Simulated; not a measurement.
## BaCu2S2: Cu-65 nuclear quadrupole resonance

Cell: a structure deposited in the COD whose atoms were relaxed with PBE, the cell held.

Space group Pnma (No. 62); a = 9.3081, b = 4.0612, c = 10.4084 Å.

```
site  Wyckoff  site symmetry       x       y       z
  Ba       4c            .m.  0.2593  0.7500  0.3240
 Cu5       4c            .m.  0.4175  0.7500  0.0439
 Cu9       4c            .m.  0.0577  0.2500  0.1140
 S13       4c            .m.  0.4807  0.2500  0.1672
 S17       4c            .m.  0.1574  0.7500  0.0409
```

One atom of each set is listed.

Level of theory: DFT, PBE, plane waves and PAW, scalar-relativistic, 420 eV cutoff, Γ-centred 3×7×3 k-points, Fermi–Dirac smearing 0.02 eV.

Cu-65: I = 3/2, Q = -204.0 mb (year-2017 value). Static lattice, zero field.

Sites with a gradient: Cu5 (4 atoms; 4 S at 2.39–2.47 Å; also 2 Cu at 2.71 Å); Cu9 (4 atoms; 4 S at 2.36–2.57 Å).

(1) The simulated spectrum has lines at 2.39, 6.79 MHz. Sort them into the sets that belong together, and say which site each set most likely comes from.

Results:

(1) For I = 3/2 there is one line, ν = (|C_Q|/2)(1 + η²/3)^½. Cu5: 2.39 MHz (|C_Q| = 4.14 MHz, η = 0.99). Cu9: 6.79 MHz (|C_Q| = 12.3 MHz, η = 0.81).

The sites follow from the calculation. Like point charges on the first shell alone (each adding as 1/d³) would give the same order.

With a gap of 0.9 eV on this mesh, small gradients can still move by 0.1 × 10²¹ V/m² or more as the k-mesh gets denser.

Cost: the run behind this (20 atoms in its input) took 5.4 min of wall time on one thread of Arm Neoverse V1. Command: `dft run input.yaml --threads 1 --pin off --max-ram 3072MiB --backend cpu --events-out ev --progress --plain --runs-dir out`. The host was shared, and the program was a development build.
